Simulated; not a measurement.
## Epitaxial strain in AlRu: moduli and critical thickness

The calculation used an electronic-structure code, DFT PBEsol, scalar-relativistic, plane waves, PAW. Settings: 420 eV cutoff, 18×18×18 k-mesh, Gaussian smearing of 0.10 eV, no spin polarisation.

The relaxed crystal:

```
CELL_PARAMETERS angstrom
2.97631 0.00000 0.00000
0.00000 2.97631 0.00000
0.00000 0.00000 2.97631
ATOMIC_POSITIONS crystal
Al 0.00000 0.00000 0.00000
Ru 0.50000 0.50000 0.50000
```

The a-b plane is strained alike in both directions, as on a substrate, while c and the atoms relax within the symmetry that the strain leaves. Stress is positive in compression; energies are free energies at the smearing used, per atom. In a metal the modulus and the response of c depend on the k mesh and the smearing, and in simple metals such as Al they can be off by tens of per cent.

| strain (%) | c (Å) | σ in plane (GPa) | ΔE (meV/atom) |
| --- | --- | --- | --- |
| -4.5 | 3.1208 | 17.69 | 63.40 |
| -3.0 | 3.0671 | 11.43 | 27.49 |
| -1.5 | 3.0189 | 5.52 | 6.68 |
| +0.0 | 2.9763 | -0.07 | 0.00 |
| +1.5 | 2.9362 | -5.10 | 6.47 |
| +3.0 | 2.8997 | -9.68 | 24.81 |
| +4.5 | 2.8678 | -13.96 | 54.20 |

Q: Get the biaxial modulus twice, from the stresses and from the energies of the innermost pair.

A: From stress: M = −Δσ/Δε = (5.52 − (-5.10)) / 0.030 = 354 GPa. Two in-plane directions each store σε/2, so the energy density is Mε²: M = (mean ΔE)/(V ε²) = 6.57 meV / (13.183 Å³ × 0.015²) × 0.16022 GPa Å³/meV = 355 GPa. The two agree.

Q: How well does Mε², with M from the stresses, predict the outermost points?

A: 58.9 meV predicted against 63.4 computed at -4.5 %; 58.9 meV predicted against 54.2 computed at +4.5 %. Compression costs more than stretching, the usual sign of bonds that stiffen as they shorten.

Q: How does c respond, and up to what thickness can a film with 1 % or 2 % misfit stay coherent on a thick substrate?

A: c answers with ε_c = −0.93 ε. In an isotropic solid that ratio is 2ν/(1 − ν), so ν = r/(2 + r) = 0.32. A film of thickness h stores Mε²h per area, 35.4 mJ/m² per nm at 1 %. The Matthews–Blakeslee balance for pure edge misfit dislocations, h = b/(8πf(1 + ν)) × (ln(h/b) + 1), with b taken as the in-plane vector a = 2.98 Å, solved by iteration, gives 3.0 nm at f = 1 % and 1.0 nm at 2 %. This is an isotropic estimate in which the moduli cancel; the real Burgers vector, glide system, anisotropy and slow kinetics can shift it by a factor of a few, mostly upward.

AlRu resists biaxial strain strongly, with a modulus of about 354 GPa, and the stress per unit strain rises steadily from the largest tension to the largest compression. The stiffness probably comes from hybridisation between Ru d and Al s and p states along the short Al–Ru contacts, which lie on the cube diagonals. In-plane compression shortens these contacts, and the expansion of c only partly restores their length. The cell therefore loses volume instead of merely changing shape, and the steepening repulsion accounts for the asymmetry in energy.

For a cubic crystal strained in this plane, the response of c fixes the ratio of C12 to C11, so 0.32 is Poisson's ratio along the cube axes even without elastic isotropy. The energy rises on both sides of the cubic cell, so no second minimum appears along this tetragonal path within the strains sampled. The shear constant C44 isn't probed by this deformation, so the modulus can't be carried over to films of other orientations.

Wall time of the runs with 2 atoms in the input, where recorded: PBEsol single point, 3.8 s; PBEsol cell relaxation (6 runs), 47 to 85 s each. They ran on one thread of Arm Neoverse V1. Launch command: `dft run input.yaml --threads 1 --pin off --max-ram 2560MiB --backend cpu --events-out ev --progress --plain --runs-dir out`. The times give a sense of scale, and aren't a controlled comparison. The hosts were shared, and the program was a development build.
